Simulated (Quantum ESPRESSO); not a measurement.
**AlGaN2 under changes of volume**

One of the cells (10.917 Å³/atom); the others are scaled copies at fixed shape and fractional positions:

```
Ga Al N
1.0
     3.14528    0.00000    0.00000
    -1.57264    2.72389    0.00000
     0.00000    0.00000    5.09689
Ga Al N
1 1 2
Direct
  0.66667 0.33333 0.49717
  0.00000 0.00000 0.99926
  0.00000 0.00000 0.62816
  0.66667 0.33333 0.11180
```

The cell comes from a database or a generator and needn't be the stable form of this composition.

- Program: Quantum ESPRESSO 7.5
- Functional: PBEsol
- Potentials or basis: GBRV 1.5 PBEsol
- Cutoff: 762 eV
- Density cutoff: 6095 eV
- k mesh: 10 × 10 × 5
- Occupations: fermi-dirac, width 0.05 eV
- Spin: no spin polarisation

```csv
volume (Å³/atom),energy over the lowest point (meV/atom),pressure (GPa),gap on the mesh (eV)
10.262,?,?,?
10.480,13.37,9.3,3.12
10.698,3.69,4.7,2.97
10.917,0.00,0.5,2.83
11.135,1.72,-3.2,2.68
11.353,8.31,-6.6,2.55
11.572,19.31,-9.7,2.41
```

Question: What does the run at 10.262 Å³/atom give?

Answer: Energy over the lowest point 29.70 meV/atom; pressure 14.5 GPa; gap on the mesh 3.28 eV.

Worked out: A Birch-Murnaghan fit of order 3 (a polynomial in V^(-2/3)) to the other rows has its minimum at 10.95 Å³/atom with B0 = V·E''(V) = 195 GPa and B' = 4.3 at fixed shape and positions, which overstates the stiffness. It gives 29.72 meV/atom at 10.262 Å³/atom, against the run's 29.70, and -dE/dV = 14.6 GPa, against 14.5. A straight line through the other rows of the gap, of slope -7.15 eV per unit of ln V (its deformation potential), extrapolates to 3.27 eV, against the run's 3.28.

Energies are extrapolated to zero smearing.

Spin-orbit coupling on Ga is left out.

Timing: 7 timed runs behind this (PBEsol single point; inputs of 4 atoms) took 15 to 16 s of wall time each (median 16 s), on 2 MPI ranks of Intel Xeon 6975P-C (Granite Rapids). Launch command: `OMP_NUM_THREADS=1 mpirun -n 2 pw.x -nk 2 -in pw.in > pw.out`. The hosts were shared with other jobs, which can slow a run.
